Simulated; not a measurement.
Structure: MgB4 (Pnma) from a database structure, at its r2SCAN minimum. Space group Pnma (No. 62), orthorhombic; conventional cell a = 5.483 Å, b = 4.380 Å, c = 7.399 Å, 8.88 Å³ an atom. Mg is surrounded by 15 B at 2.36–3.12 Å; B is surrounded by 4 B at 1.70–1.81 Å and 5 Mg at 2.36–2.98 Å; B is surrounded by 6 B at 1.75–1.82 Å and 4 Mg at 2.75–3.12 Å; B is surrounded by 5 B at 1.68–1.82 Å and 3 Mg at 2.41–2.68 Å.

```cif
data_structure
_symmetry_space_group_name_H-M 'Pnma'
_symmetry_Int_Tables_number 62
_cell_length_a 5.4828
_cell_length_b 4.3797
_cell_length_c 7.3992
_cell_angle_alpha 90.000
_cell_angle_beta 90.000
_cell_angle_gamma 90.000
_cell_volume 177.67
loop_
_atom_site_label
_atom_site_type_symbol
_atom_site_symmetry_multiplicity
_atom_site_Wyckoff_symbol
_atom_site_fract_x
_atom_site_fract_y
_atom_site_fract_z
_atom_site_occupancy
Mg1 Mg 4 c 0.45680 0.75000 0.63864 1
B1 B 4 c 0.77858 0.75000 0.15235 1
B2 B 4 c 0.94779 0.75000 0.35224 1
B3 B 8 d 0.36714 0.94192 0.93722 1
```

The questions ask for values computed with an electronic-structure code on this geometry. The values are computed, spin-unpolarised, and not measurements.

(1) Is there a gap with r2SCAN, and of what kind?

(2) What does HSE06 give for the gap (4×4×2 mesh)?

(3) What does PBE0 give for the gap (4×4×2 mesh)?

(4) How strongly does the crystal screen a field with clamped ions (r2SCAN)?

## Answers

(1) With r2SCAN the valence top lies at Γ and the conduction bottom at k = (0.286, 0, 0.440), 0.44 eV higher; the smallest vertical gap, at Γ–Z (0.30 of the way from Γ), is 0.87 eV.

(2) HSE06 gives an indirect gap of 0.67 eV, from Γ to k = (0.286, 0, 0.440); the least direct gap is 1.10 eV at Γ–Z (0.30 of the way from Γ). The gap differs by +0.23 eV from r2SCAN's.

(3) With PBE0 the valence top lies at Γ and the conduction bottom at k = (0.286, 0, 0.440), 1.26 eV higher; the smallest vertical gap, at Γ–Z (0.30 of the way from Γ), is 1.69 eV. The gap differs by +0.82 eV from r2SCAN's.

(4) The clamped-ion dielectric constant comes out as 10.17, 12.57 and 8.86 along x, y and z. Born charges, averaged over directions: Mg +2.39, B -0.93 to -0.31 e. The program notes that the ground state's band table doesn't vouch for all the bands that the response reads.

Where an edge lies off the special points, it is a point of the mesh or the k point where a search put PBE's edge or least direct gap, reused for the other functionals, whose own edges may lie a little apart.

Coordinates of k points refer to the reciprocal vectors of the primitive cell of the runs.

The meshes of the hybrids are coarse, so their gaps aren't converged to the digits shown.

PBE's own run along the path (0.37 eV) came before the search for the edges and missed one, so it isn't listed.

Cost: 7 timed runs behind this (inputs of 20 atoms) needed 15 s to 2.4 min of wall time each (median 25 s), on one NVIDIA H100 GPU, with 2 threads of AMD EPYC 7R13 (Zen 3). For example: r2SCAN single point, 15 s; PBE band structure, 16 s; PBE relaxation, 20 s; r2SCAN relaxation, 25 s; HSE06 single point, 85 s; PBE0 single point, 97 s. Each time covers all that its run computed. The hosts were shared, so the times are rough. The program was a development build.
